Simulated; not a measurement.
Space group Fm-3m (No. 225). a = 6.165 Å, b = 6.165 Å, c = 6.165 Å, α = 90.00°, β = 90.00°, γ = 90.00°
| atom | site | symmetry | x | y | z |
| --- | --- | --- | --- | --- | --- |
| Y | 4a | m-3m | 0.0000 | 0.0000 | 0.0000 |
| Te | 4b | m-3m | 0.5000 | 0.0000 | 0.0000 |

Equation of state of this YTe structure (not necessarily the ground state), with shape and atoms relaxed at each volume where symmetry leaves them free. It has no gap at any of these volumes. Computed with an electronic-structure code, DFT r2SCAN, scalar-relativistic, plane waves, PAW.

Settings: cutoff 500 eV, Γ-centred mesh 12×12×12 on the computed 2-atom cell, Gaussian smearing of 0.10 eV; no spin polarisation.

```json
{"V (Å³/atom)": "25.772", "E − E(largest V) (meV/atom)": "57.45", "P (GPa)": "11.08"}
{"V (Å³/atom)": "26.651", "E − E(largest V) (meV/atom)": "6.47", "P (GPa)": "7.61"}
{"V (Å³/atom)": "27.529", "E − E(largest V) (meV/atom)": "-26.93", "P (GPa)": "4.66"}
{"V (Å³/atom)": "28.408", "E − E(largest V) (meV/atom)": "-45.37", "P (GPa)": "2.14"}
{"V (Å³/atom)": "29.287", "E − E(largest V) (meV/atom)": "-51.04", "P (GPa)": "0.00"}
{"V (Å³/atom)": "30.165", "E − E(largest V) (meV/atom)": "-45.84", "P (GPa)": "-1.83"}
{"V (Å³/atom)": "31.044", "E − E(largest V) (meV/atom)": "-31.37", "P (GPa)": "-3.38"}
{"V (Å³/atom)": "32.215", "E − E(largest V) (meV/atom)": "0.00", "P (GPa)": "-5.11"}
```

Q: Fit a third-order Birch–Murnaghan equation to E(V).

A: V0 = 29.28 Å³/atom, B0 = 66 GPa, B0' = 4.3.

Spin-orbit coupling is left out, which matters for the bands of heavy elements.

Wall times with 2 atoms in the input, where recorded: r2SCAN single point (7 runs), 10 to 16 s each; r2SCAN cell relaxation, 55 s. They ran on one thread of Arm Neoverse V1. Launch command: `dft run input.yaml --threads 1 --pin off --max-ram 2560MiB --backend cpu --events-out ev --progress --plain --runs-dir out`. The times give a sense of scale, and aren't a controlled comparison. The hosts were shared, and the program was a development build.
